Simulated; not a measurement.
# Review of an SCF result for MnBr2

MnBr2 is taken as a measured crystal structure (space group P-3m1, primitive cell doubled), 6 atoms in the cell. Source: COD entry 9009109; it may be a high-temperature, high-pressure or metastable form.

Computed with DFT, r2SCAN+U, PAW, plane waves, scalar-relativistic (development build ahead of 0.2.0).

```yaml
crystal:
  lattice:
    - [-3.82000128, 0.0, 0.0]
    - [1.91000064, -3.30821815, -6.19]
    - [1.91000064, -3.30821815, 6.19]
  atoms:
    - { symbol: Mn, position: [0.0, 0.0, 0.0], spin: 4.5 }
    - { symbol: Mn, position: [0.0, 0.5, 0.5], spin: 4.5 }
    - { symbol: Br, position: [0.66666667, 0.54166667, 0.79166667] }
    - { symbol: Br, position: [0.66666667, 0.04166667, 0.29166667] }
    - { symbol: Br, position: [0.33333333, 0.95833333, 0.70833333] }
    - { symbol: Br, position: [0.33333333, 0.45833333, 0.20833333] }
magnetization:
  spin_polarized: true
hamiltonian:
  xc: r2scan
  pseudopotentials: { kind: paw }
  hubbard: { sites: [{ species: Mn, l: d, u_eff: 3.9 }] }
basis:
  ecutwfc: 500
kpoints:
  mp_grid: { grid: [6, 3, 3] }
scf:
  occupations: { method: gaussian, width: 0.1 }
  lower_state_search: "off"
output:
  forces: true
  stress: true
```

The run was started with:
```sh
dft run input.yaml --threads 2 --pin off --max-ram 5120MiB --backend cpu --events-out ev --progress --plain --runs-dir out
```

Wall time and machine: 53 s on 2 threads of Arm Neoverse V1, on a shared host, peak memory 1.1 GiB.

The end of the output:

```
SCF converged after 15 iterations
Magnetization: 10.0000 μB (34.0000 up, 24.0000 down)
Absolute magnetization: 10.0039 μB (∫|ρ↑−ρ↓|, with the PAW one-centre terms)
Spin contamination: 0.0200 ħ² per cell (⟨S²⟩ above its minimum at these occupations)
Per-site moments (μB) at R_I (Å): [(4.6150, 1.1113), (4.6150, 1.1113), (0.0473, 1.1113), (0.0473, 1.1113), (0.0473, 1.1113), (0.0473, 1.1113)]
Free energy (F): -18985.817226 eV
Harris-Foulkes:  -18985.817226 eV  (|F-HF|=2.07e-10)
Internal energy: -18985.817226 eV  (E = F + TS)
E sigma→0 (E₀):  -18985.817226 eV
Fermi energy:    6.285913 eV
--- Forces (eV/Å), atoms counted from 1 ---
  atom   1  Mn     0.00000000     0.00000000     0.00000000
  atom   2  Mn     0.00000000    -0.00000000     0.00000000
  atom   3  Br    -0.00001950    -0.00001104    -0.04050341
  atom   4  Br    -0.00001950    -0.00001104    -0.04050341
  atom   5  Br     0.00001950     0.00001104     0.04050341
  atom   6  Br     0.00001950     0.00001104     0.04050341
--- Stress (GPa, compression-positive) ---
        2.458315       0.000047       0.000135
        0.000047       2.458265       0.000086
        0.000135       0.000086       1.473990
  P = ⅓ Tr σ = 2.1302 GPa (21.302 kbar)
```

The mesh has less symmetry than the lattice, which lowers the symmetry of the run.

A static U favours moments and orbital order; the result depends on U and need not be the measured state.

Site moments are taken inside atomic spheres and don't add up to the total.

Eigenvalues of the Hubbard occupation matrices: Mn1 up 1.00 1.00 1.00 1.00 1.00, down 0.02 0.02 0.02 0.08 0.08; Mn2 up 1.00 1.00 1.00 1.00 1.00, down 0.02 0.02 0.02 0.08 0.08.

Q: The run converged. Is this the lowest state of the cell, and if not, what lies lower and how is it reached?

A: No lower state turned up: it is the lowest of 4 states reached by 15 converged runs, and the next lies 1.1 meV/atom higher (antiferromagnetic, site moments Mn1 4.61, Mn2 -4.61 μB, total 0.00 μB per cell, a gap of 4.35 eV on the k-mesh). That doesn't prove a ground state. States within about 5 meV/atom are too close for this mesh, smearing and search to settle their order. This multiple of the primitive cell fits some opposed orders; other multiples fit others. Only collinear orders within this cell were tried; the true ground state may need a larger cell.
